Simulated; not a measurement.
## Computed properties of CrTe

```
Cr Te
1.0
     3.98100    0.00000    0.00000
    -1.99050    3.44765    0.00000
     0.00000    0.00000    6.21100
Cr Te
2 2
Direct
  0.00000 0.00000 0.00000
  0.00000 0.00000 0.50000
  0.33333 0.66667 0.25000
  0.66667 0.33333 0.75000
```

Atom numbers follow the list: Cr1, Cr2, Te3, Te4.

The cell is COD entry 9008891, as deposited and not checked against the literature; nothing was relaxed.

Runs of this kind can end on a higher state of the open shell or of the magnetic order, so this needn't be the ground state of the method.

Spin–orbit coupling is left out, though it moves levels of the heavy atoms by tenths of an eV or more.

Levels of theory: DFT, PBE, all-electron LAPW, scalar-relativistic; DFT, PBE, PAW with the program's default frozen-core files, scalar-relativistic; DFT, PBE, all-electron PAW with datasets made for the crystal, scalar-relativistic.

For LAPW: a Γ-centred 10×10×6 k mesh, Fermi–Dirac smearing of 0.05 eV, basis error target 1 meV/atom, spin-polarised from start moments Cr1 3, Cr2 3 μB. PAW takes a cutoff of 420 eV at this cell. The crystal-made all-electron datasets (AE datasets) take a cutoff of 240 eV at this cell. The runs share mesh, smearing and spin set-up. Values come from LAPW unless marked.

```
Moments in the spheres                            : Cr1 3.45, Te3 -0.08 μB
Pressure at this cell                             : 3.97 GPa
Moment of the cell                                : 7.13 μB
Density of states at the Fermi level (0.2 eV bin) : 3.21 states/eV per cell
Band gap                                          : none: bands cross the Fermi level, a metal
Contact hyperfine fields (crystal-made datasets)  : Cr1 -5.6, Te3 38.8 T, core polarisation included, positive along the moment of the spin-up electrons
Volume per atom                                   : 143.8 bohr³
```

(1) Predict this quantity. Stress xx, yy, zz (compression positive).

(2) Give the computed value. Löwdin charges (with 0.28 e of the cell spilling out of the atomic basis, so their sizes and signs hang on that basis).

(3) Give the computed value. Bader charges (from the PAW run).

## Answers

(1) 4.73, 4.73, 2.46 GPa.

(2) Cr1 0.36, Te3 -0.22 e.

(3) Cr1 +0.77, Te3 -0.77 e.

Run times: 3 timed runs behind this (inputs of 4 atoms) took 43 s to 3.7 min of wall time each, on one thread (processor not recorded). The program was a development build.
